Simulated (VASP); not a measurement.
The system is SrFeO3.

```
CELL_PARAMETERS angstrom
3.82881 0.00000 0.00000
0.00000 3.82881 0.00000
0.00000 0.00000 3.82881
ATOMIC_POSITIONS crystal
Sr 0.00000 0.00000 0.00000
Fe 0.50000 0.50000 0.50000
O 0.50000 0.50000 0.00000
O 0.50000 0.00000 0.50000
O 0.00000 0.50000 0.50000
```

The cell is a database's computed one.

Base run:

```yaml
Program: VASP 6.6.1
Functional: PBEsol
Potentials_or_basis: VASP PAW PBE potentials, release 64 (Sr_sv, Fe, O)
Cutoff: 520 eV
k_mesh: 5 × 5 × 5
Occupations: fermi-dirac, width 0.05 eV
Spin: collinear spin, ferromagnetic start
Starting_moments: "[0.0, 3.0, 0.0, 0.0, 0.0] μB"
```

Its results: band gap on the k mesh none (metal or under the smearing width); pressure -6.0 GPa; net moment 3.10 μB per cell; site moments Sr +0.01; Fe +2.58; O +0.12 μB.

Question: The run is repeated on the same cell with these changes: hubbard terms from none to Fe d U = 3 eV. What comes out?

Answer: Band gap on the k mesh none (metal or under the smearing width); pressure -0.3 GPa; net moment 4.00 μB per cell; site moments Sr +0.01; Fe +3.56; O +0.10 μB.

Caveats: the PAW data sets were made with another functional, which shifts forces and pressure a little; a cell with one magnetic atom can't hold antiferromagnetic order, which such compounds often take; semilocal functionals often make such compounds metallic where correlation or magnetic order opens a gap, which also shifts bond lengths (some runs).

Wall-clock times with 5 atoms in the input: PBEsol single point, 17 s; PBEsol+U single point, 17 s. They ran on one MPI rank of Intel Xeon 6975P-C (Granite Rapids). Launch command: `mpirun -np 1 vasp_std > vasp.out`. The times give a sense of scale, and aren't a controlled comparison. The hosts were shared with other jobs, which can slow a run.
